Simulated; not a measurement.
B₂O₃: levels and charges under dearer methods

A database entry relaxed whole under r2SCAN at zero pressure (P3_121, No. 152):

```
B O
1.0
     4.34261    0.00000    0.00000
    -2.17131    3.76081    0.00000
     0.00000    0.00000    8.39048
B O
6 9
Direct
  0.39731 0.22959 0.22469
  0.77041 0.16772 0.55803
  0.83228 0.60269 0.89136
  0.22959 0.39731 0.77531
  0.16772 0.77041 0.44197
  0.60269 0.83228 0.10864
  0.59785 0.14362 0.12866
  0.85638 0.45424 0.46199
  0.54576 0.40215 0.79533
  0.14362 0.59785 0.87134
  0.45424 0.85638 0.53801
  0.40215 0.54576 0.20467
  0.15979 0.00000 0.33333
  0.00000 0.15979 0.66667
  0.84021 0.84021 0.00000
```

Its volume is 9.14 Å³ an atom, +0.9 % against the entry's 9.05, a cell as deposited in COD (2001).

Single points on this cell with plane-wave PAW DFT (r2SCAN 500 eV, hybrids 420 eV; fermi-dirac occupations of width 0.020 eV; no moments): r2SCAN on a 6×6×4 Γ-centred mesh; HSE06 on a 6×6×2 Γ-centred mesh; PBE0 on a 6×6×2 Γ-centred mesh.

**Question.** What does each level give for gap and charges?

**Answer.** The runs give:

```csv
level,"gap (eV), or kind",pressure (GPa),Bader charge of B (e),Bader charge of O (e)
r2SCAN,7.36,0.0,+2.45,-1.63
HSE06,8.48,-0.4,+2.44,-1.63
PBE0,9.27,-0.5,+2.44,-1.63
```

Under r2SCAN the gap is 7.36 eV, over mesh and band path. HSE06 moves it by +1.12 eV and PBE0 by +1.91 eV; PBE0 keeps its exact exchange at long range, which widens the gap over HSE06's by 0.79 eV on their common mesh.

Caveats: the relaxation kept the start's symmetry; HSE06 is read on its mesh and at the zone's corners, PBE0 on its mesh alone; hybrid pressures are good to a few tenths of a GPa; pressure is positive in compression.

Cost: 4 timed runs behind this (inputs of 15 atoms) took 14 to 74 s of wall time each, on 6 threads of AMD EPYC 9R45 (Zen 5). Launch command: `dft run input.yaml --threads 6 --pin off --max-ram 14336MiB --backend cpu --events-out ev --progress --plain --runs-dir out`. The hosts were shared with other jobs. The program was a development build.
